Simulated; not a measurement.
**Gd2CCl (R-3m): exact exchange against the cheap answer (a further series)**

The task here is to estimate one member of a computed series from the others.

Method: DFT at several levels, plane waves, PAW.

2 further runs of the same task are left out: 2 set aside as unsound or not needed.

## The structure to begin with

It takes space group R-3m (No. 166, trigonal). Conventional cell: a = 3.693 Å, b = 3.693 Å, c = 20.616 Å, α = 90.00°, β = 90.00°, γ = 120.00°. C (site symmetry -3m) is surrounded by 6 Gd at 2.50 Å. Cl (site symmetry -3m) has 6 Gd at 3.02 Å as nearest neighbours. Around Gd (site symmetry 3m) lie 3 C at 2.50 Å and 3 Cl at 3.02 Å.

Coordinates:

```xyz
4
Lattice="1.8466 1.0661 6.8719 -1.8466 1.0661 6.8719 0.0000 -2.1323 6.8719" Properties=species:S:1:pos:R:3 pbc="T T T"
C     0.0000    0.0000   10.3079
Cl    0.0000    0.0000    0.0000
Gd    0.0000    0.0000   15.8771
Gd    0.0000    0.0000    4.7387
```

At PBE+U (U_eff = 6 eV on Gd 4f), an earlier run found 1.02 GPa for this cell of 20.294 Å³/atom (8×8×8 mesh), no gap, moments in the atoms' spheres C -0.16; Gd 7.00 μB.

The cell stays fixed from here on.

Levels to run, all on a 6×6×6 mesh: r²SCANh; HSE06 form (fraction 0.3); r²SCAN0 form (fraction 0.15). Hardware: 4 threads of Intel Xeon 6975P-C (Granite Rapids), shared host.

An earlier series ran PBE with U = 6 eV on Gd 4f on this mesh: volume 20.294 Å³/atom, pressure 1.08 GPa, no gap, moments in the atoms' spheres C -0.16; Gd 7.01 μB.

Set-up of the first run:

input.yaml

```yaml
crystal:
  lattice:
    - [1.8466214968, 1.0661474183, 6.8719360681]
    - [-1.8466214968, 1.0661474183, 6.8719360681]
    - [0.0, -2.1322948365, 6.8719360681]
  atoms:
    - { symbol: C, position: [0.5, 0.5, 0.5] }
    - { symbol: Cl, position: [0.0, 0.0, 0.0] }
    - { symbol: Gd, position: [0.7701423941, 0.7701423941, 0.7701423941], spin: 7.72 }
    - { symbol: Gd, position: [0.2298576059, 0.2298576059, 0.2298576059], spin: 7.72 }
basis:
  ecutwfc: 500
  ecutrho_ratio: 4
kpoints:
  mp_grid: { grid: [6, 6, 6] }
hamiltonian:
  xc: r2scanh
scf:
  occupations: { method: gaussian, width: 0.05 }
  n_extra_bands: 21
output:
  forces: true
  stress: true
  eigenvalues: true
  populations: true
  hubbard: { sites: [{ species: Gd, l: f }] }
  dos: { projected: true, de: 0.02 }
magnetization:
  spin_polarized: true
checkpoint:
  read: start.run
  write: ck
  compress: false
  write_wavefunctions: false
  write_every: 100000
```

start.run holds the state of a PBE+U run on this cell.

The run is started by

```
dft run input.yaml --threads 4 --pin off --max-ram 6144MiB --backend cpu --events-out ev --progress --plain --runs-dir out
```

Among the steps run: r²SCANh; HSE06 form (fraction 0.3); r²SCAN0 form (fraction 0.15).

One table of the session follows, with a row left open; its other results are not shown here.

| level | largest spin moment (μB) |
| --- | --- |
| PBE with U = 6 eV on Gd 4f (earlier series) | 7.01 |
| r²SCANh | 7.06 |
| HSE06 form (fraction 0.3) | 7.06 |
| r²SCAN0 form (fraction 0.15) | ? |

Estimate the missing values for r²SCAN0 form (fraction 0.15).

**Answer.** largest spin moment (μB): 7.07. In the column «largest spin moment (μB)» it is the highest.

Limits of these values: «metal» means no gap on the mesh; bands that overlap can still move apart without opening one. Gaps are over this coarse mesh alone, and total energies of different levels can't be compared. The program warned that the SCF threshold is loose for the stress of this hybrid run. For a metal under a hybrid functional this mesh is coarse. Warnings in the runs' records: filled band counts differ across k points, stress scf threshold loose, stability check not made, stress exchange threshold loose.

Time and hardware: 5 timed runs behind this (inputs of 4 atoms) took 2.6 s to 3 min of wall time each (median 96 s), on 4 threads of Intel Xeon 6975P-C (Granite Rapids). Of these: PBE+U single point, 2.6 s; PBE+U fixed-volume relaxation, 16 s; r2SCANh single point, 2.7 min. This isn't a like-for-like benchmark. The machines were shared, and the program was a development build.
